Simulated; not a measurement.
## How far is PAW off for GdTiGe?

```
Gd Ti Ge
1.0
     4.06900    0.00000    0.00000
     0.00000    4.06900    0.00000
     0.00000    0.00000    7.72500
Gd Ti Ge
2 2 2
Direct
  0.50000 0.00000 0.65200
  0.00000 0.50000 0.34800
  0.00000 0.00000 0.00000
  0.50000 0.50000 0.00000
  0.50000 0.00000 0.23700
  0.00000 0.50000 0.76300
```

Atoms are numbered in the order listed.

Conventional cell: a = 4.069 Å, b = 4.069 Å, c = 7.725 Å, α = 90.00°, β = 90.00°, γ = 90.00°. Gd (atom 1) has 5 Ge at 3.00 to 3.21 Å and 4 Ti at 3.37 Å as nearest neighbours. Around Ti (atom 3) lie 4 Ge at 2.74 Å and 4 Ti at 2.88 Å. Ge (atom 5) has 4 Ti at 2.74 Å and 4 Gd at 3.00 Å as nearest neighbours.

The cell is COD entry 1522057, as deposited and not checked against the literature; nothing was relaxed.

Where the f shell is localised, expect the real compound to differ from this run without U.

The magnetic state is the one reached from the start moments; no search over orders was made, so it needn't be the ground state.

No spin–orbit coupling, which matters for the heavy atoms here.

Methods: DFT, PBE, PAW with the program's default frozen-core files, scalar-relativistic; DFT, PBE, all-electron PAW with datasets made for the crystal, scalar-relativistic; DFT, PBE, all-electron LAPW, scalar-relativistic.

For PAW: a Γ-centred 7×7×4 k mesh, Fermi–Dirac smearing of 0.08 eV, cutoff 420 eV, spin-polarised from start moments Gd1 7, Gd2 7 μB. The crystal-made all-electron datasets (AE datasets) take a cutoff of 280 eV at this cell. LAPW targets a basis error of 1 meV/atom. The runs share mesh, smearing and spin set-up. Plane-wave (PAW) pressures include the program's estimate of the Pulay term.

Stress and pressure are positive in compression.

Levels count from the Fermi level.

```csv
quantity,PAW,AE datasets,LAPW
pressure (GPa),0.86,0.87,0.87
stress xx (GPa),0.69,0.69,0.69
stress zz (GPa),1.22,1.24,1.24
"force on Gd1, z (eV/Å)",0.011,0.012,0.012
"force on Ge5, z (eV/Å)",-0.029,-0.026,-0.026
moment of the cell (μB),13.908,13.893,13.892
highest filled spin-up level at X (eV),-0.437,-0.435,-0.435
lowest empty spin-up level at X (eV),0.244,0.245,0.245
highest filled spin-up level at Z (eV),-0.134,-0.131,-0.131
lowest empty spin-up level at Z (eV),0.449,0.453,0.453
```

PAW's pressure differs from the LAPW value by about 0.01 GPa or less. Datasets made for the crystal and LAPW share parts of one code, so their agreement isn't an independent check.

Time and hardware: 3 timed runs behind this (inputs of 6 atoms) took 59 s to 3.2 min of wall time each, on 2 threads (processor not recorded). The program was a development build.
